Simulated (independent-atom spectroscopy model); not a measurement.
Simulated without chemical shifts from Dirac-Slater cross sections, dipole angular factors and TPP-2M paths; analyser transmission is flat. The TPP-2M gap parameter is set to 0, which shortens the paths if the solid is an insulator. Listed are full shells bound by more than 14 eV, with kinetic energy above 150 eV and area above 1 % of the strongest (a doublet is listed only if both partners pass the cuts on binding and kinetic energy, and then whole if its stronger partner passes 1 %); Auger lines and the 2s levels of N, O and F are left out, and shallow levels are bands in real solids. Conditions: photon energy 1486.7 eV, 45° between source and analyser; density 7.977 g/cm³.

Q: Every element of the compound shows at least one peak. Which elements are present, and in what ratio?

```csv
binding energy (eV),relative intensity
51.7,10.1
54.6,14.1
55.5,9.7
65.3,4.3
71.2,89.6
74.5,70.3
101.7,4.1
160.7,27.4
162.5,10.7
163.6,5.5
166.5,14.2
229.6,11.9
230.9,11.9
314.6,100.0
331.6,68.9
519.4,43.3
609.1,14.9
725.4,11.3
```

In this model the signal per atom, relative to the largest, is 1.00 for the peak at 314.6, 0.274 for the peak at 160.7, 0.119 for the peak at 230.9.

A: PtSeS. Assignments: 51.7 Pt 5p3/2, 54.6 Se 3d5/2, 55.5 Se 3d3/2, 65.3 Pt 5p1/2, 71.2 Pt 4f7/2, 74.5 Pt 4f5/2, 101.7 Pt 5s, 160.7 Se 3p3/2, 162.5 S 2p3/2, 163.6 S 2p1/2, 166.5 Se 3p1/2, 229.6 Se 3s, 230.9 S 2s, 314.6 Pt 4d5/2, 331.6 Pt 4d3/2, 519.4 Pt 4p3/2, 609.1 Pt 4p1/2, 725.4 Pt 4s. Intensity over signal per atom gives Pt 100.0/1.00 ≈ 100, Se 27.4/0.274 ≈ 100, S 11.9/0.119 ≈ 100, in the ratio 1 : 1 : 1.
